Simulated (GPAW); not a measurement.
Cr: single point with LDA

Crystal: Cr.

```
CELL_PARAMETERS angstrom
-1.48445 1.48445 1.48445
1.48445 -1.48445 1.48445
1.48445 1.48445 -1.48445
ATOMIC_POSITIONS crystal
Cr 0.00000 0.00000 0.00000
```

```
Program             : GPAW 26.7.0
Task                : single point
Functional          : LDA
Potentials or basis : the program's PAW data sets (release 1.2.1) made for this functional
Cutoff              : 600 eV
Basis               : pw
k mesh              : 12 × 12 × 12
Occupations         : gaussian, width 0.1 eV
Spin                : collinear spin, ferromagnetic start
Starting moments    : [3.0] μB
Maxiter             : 150
```

```json
{"Pressure": "-39.3 GPa", "Band gap on the k mesh": "none (metal or under the smearing width)", "Net moment": "0.00 μB per cell"}
```

Levels at points of the mesh, in eV from the Fermi level:
Spin up:
| k point | band 1 | band 2 | band 3 | band 4 | band 5 | band 6 |
| --- | --- | --- | --- | --- | --- | --- |
| (0.00, 0.00, 0.00) | -7.26 | -0.74 | -0.74 | -0.74 | 0.92 | 0.92 |
| (0.50, 0.50, 0.00) | -3.78 | -2.02 | 0.92 | 1.02 | 1.17 | 2.40 |
| (0.50, 0.50, 0.50) | -3.58 | -3.58 | 2.07 | 2.07 | 2.07 | 5.87 |
Spin down:
| k point | band 1 | band 2 | band 3 | band 4 | band 5 | band 6 | band 7 |
| --- | --- | --- | --- | --- | --- | --- | --- |
| (0.00, 0.00, 0.00) | -7.26 | -0.74 | -0.74 | -0.74 | 0.92 | 0.92 | 5.96 |
| (0.50, 0.50, 0.00) | -3.78 | -2.02 | 0.92 | 1.02 | 1.17 | 2.40 | 5.89 |
| (0.50, 0.50, 0.50) | -3.58 | -3.58 | 2.07 | 2.07 | 2.07 | 5.87 | 8.64 |

Wall time 29 s on 1 thread of Arm Neoverse N1, on a shared host, peak memory 0.14 GiB.

Caveat: the starting moments collapsed, and a magnetic state may lie lower; the pressure on the cell as given is tens of GPa.
